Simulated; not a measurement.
Runs of the program on PbO (Litharge). The structure is tetragonal, space group P4/nmm (No. 129). The conventional cell has a = 3.990 Å, b = 3.990 Å, c = 5.010 Å, α = 90.00°, β = 90.00°, γ = 90.00°. Around Pb (site symmetry 4mm) lie 4 O at 2.33 Å. O (site symmetry -4m2) is surrounded by 4 Pb at 2.33 Å.

```csv
task,spin,k mesh,smearing,points for each segment of the path,atoms under strain,gap on the mesh (eV),pressure (GPa)
Born charges and dielectric tensor,off,6 × 6 × 6,fixed,-,-,1.10,-
phonons,off,6 × 6 × 6,fixed,-,-,1.10,-
band structure,"SOC, no magnetisation",7 × 7 × 6,fermi-dirac 0.05 eV,14,-,(a),-1.1
elastic constants,off,6 × 6 × 6,fixed,-,relaxed,1.20,0.2
```

Alike in all rows: level PBEsol; potentials or basis built-in PAW; cell as given; cutoff (eV) 420.

Problem. Estimate the missing entries.

Solution. (a) 1.29.

Caveats: the PAW data sets come from PBE, with cores solved anew for the run's functional, which leaves a small shift of forces and pressure; spin-orbit coupling is left out, which as a rule narrows the gap of such compounds by several tenths of an eV (some runs); the k mesh misses the band edges, so the gap on the mesh is wider than the one along the path (some runs).

A k mesh can miss the band edges, and rows without SOC leave out spin-orbit coupling on Pb.

Timing: 4 timed runs behind this took 73 s to 2.2 min of wall time each, on 2 threads of Arm Neoverse V2. For example: PBEsol band structure with spin-orbit coupling (4 atoms), 97 s; PBEsol phonon run, 1.8 min; PBEsol elastic-constant run (4 atoms), 2.2 min. The times give a sense of scale, and aren't a controlled comparison. The hosts were shared with other jobs. The program was a development build.
